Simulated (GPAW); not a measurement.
Here is a GPAW 26.7.0 calculation.

File run.py:

```python
from ase import Atoms
from ase.dft.bandgap import bandgap
from ase.io import write
from ase.units import GPa
from gpaw import GPAW, PW, setup_paths

setup_paths.insert(0, '.')

atoms = Atoms(['Ta', 'F', 'F', 'F'],
              cell=[[3.9012, 0.0, 0.0],
                    [0.0, 3.9012, 0.0],
                    [0.0, 0.0, 3.9012]],
              scaled_positions=[[0.0, 0.0, 0.0],
                                [0.0, 0.0, 0.5],
                                [0.0, 0.5, 0.0],
                                [0.5, 0.0, 0.0]],
              pbc=True)

calc = GPAW(mode=PW(800),
            xc='PBEsol',
            kpts={'size': (7, 7, 7), 'gamma': True},
            occupations={'name': 'fermi-dirac', 'width': 0.05},
            nbands=31,
            convergence={'density': 1e-05, 'energy': 1e-05},
            maxiter=150,
            txt='gpaw.txt')
atoms.calc = calc
energy = atoms.get_potential_energy()
forces = atoms.get_forces()
stress = atoms.get_stress()
calc.write('gs.gpw')
write('result.traj', atoms)
print(f'Energy: {energy:.6f} eV')
print('Forces (eV/A):')
print(forces.round(4))
print('Stress (GPa):', (stress / GPa).round(3))
print('Fermi level:', round(calc.get_fermi_level(), 4), 'eV')
print(f'Gap: {bandgap(calc)[0]:.4f} eV, direct: {bandgap(calc, direct=True)[0]:.4f} eV')

path = atoms.cell.bandpath('GXMGRX,MR', npoints=80, eps=1e-4)
bs_calc = calc.fixed_density(kpts=path, symmetry='off', nbands=46,
                             convergence={'bands': 'CBM+6.0', 'eigenstates': 1e-6}, txt='bands.txt')
bs = bs_calc.band_structure()
bs.write('bs.json')
print(f'Gap on the path: {bandgap(bs_calc)[0]:.4f} eV')
```

Potentials or basis: PAW data sets generated in the run's folder for this functional, pw.

Command:

```bash
$ gpaw-setup -f PBEsol F Ta
$ OMP_NUM_THREADS=1 python run.py
```

Task: What does it give for the pressure?

Result: 19.3 GPa.

Task: What does it give for the band gap along the path?

Result: None (metal or under the smearing width).

Levels at the corners of the path, in eV from the Fermi level:
```tsv
point	band 13	band 14	band 15	band 16	band 17	band 18	band 19	band 20	band 21	band 22
Γ	-9.17	-9.13	-9.13	-9.13	-1.26	-1.26	-1.26	-0.45	2.62	2.62
X	-9.86	-9.31	-9.14	-9.14	-1.17	0.38	0.38	2.26	2.46	2.74
M	-9.64	-9.56	-9.56	-8.50	0.49	0.49	1.53	3.31	4.97	5.11
Γ	-9.17	-9.13	-9.13	-9.13	-1.26	-1.26	-1.26	-0.45	2.62	2.62
R	-11.30	-8.49	-8.49	-8.49	1.81	1.81	1.81	3.74	7.52	7.52
X	-9.86	-9.31	-9.14	-9.14	-1.17	0.38	0.38	2.26	2.46	2.74
M	-9.64	-9.56	-9.56	-8.50	0.49	0.49	1.53	3.31	4.97	5.11
R	-11.30	-8.49	-8.49	-8.49	1.81	1.81	1.81	3.74	7.52	7.52
```

Caveat: spin-orbit coupling is left out, which moves the levels of the heavy elements.

Cost: the PBEsol band structure behind this (4 atoms in its input) took 1.9 min (wall time) on one thread of Arm Neoverse V2. The host was shared, so the time is rough.
